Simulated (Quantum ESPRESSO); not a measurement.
## InTe in Quantum ESPRESSO: the effect of target pressure

Crystal: InTe.

```xyz
2
Lattice="0.0000 3.0800 3.0800 3.0800 0.0000 3.0800 3.0800 3.0800 0.0000" Properties=species:S:1:pos:R:3 pbc="T T T"
Te    3.0800    3.0800    3.0800
In    0.0000    0.0000    0.0000
```

Alike in all runs:

```yaml
Program: Quantum ESPRESSO 7.5
Task: relaxation of cell and atoms
Functional: PBE
Potentials_or_basis: SSSP 1.3 efficiency PBE
Cutoff: 857 eV
Density_cutoff: 6884 eV
k_mesh: 8 × 8 × 8
Occupations: fermi-dirac, width 0.05 eV
Spin: no spin polarisation
```

Each run relaxes the cell or the atoms first.

```csv
target pressure,relaxed volume (Å³/atom)
0 GPa,31.04
2 GPa,29.69
5 GPa,28.16
10 GPa,26.35
20 GPa,?
30 GPa,22.30
```

Q: What does the run with target pressure 20 GPa give?

A: Relaxed volume 23.89 Å³/atom.

Worked out: In Murnaghan's law V^(-B') rises as a straight line in P. The other rows fit best with B' = 4.1, V0 = 31.00 Å³/atom and B0 = 43 GPa, which gives 23.90 Å³/atom at 20 GPa, against the run's 23.89.

Caveats: the volume moved by over 15 % at a fixed basis, so the end points are rough (some runs).

Run times: 6 timed runs behind this (PBE cell relaxation; inputs of 2 atoms) took 3.4 to 4.2 min of wall time each (median 3.6 min), on one thread of Arm Neoverse V2. Launch command: `OMP_NUM_THREADS=1 pw.x -in pw.in > pw.out`. The hosts were shared, so the times are rough.
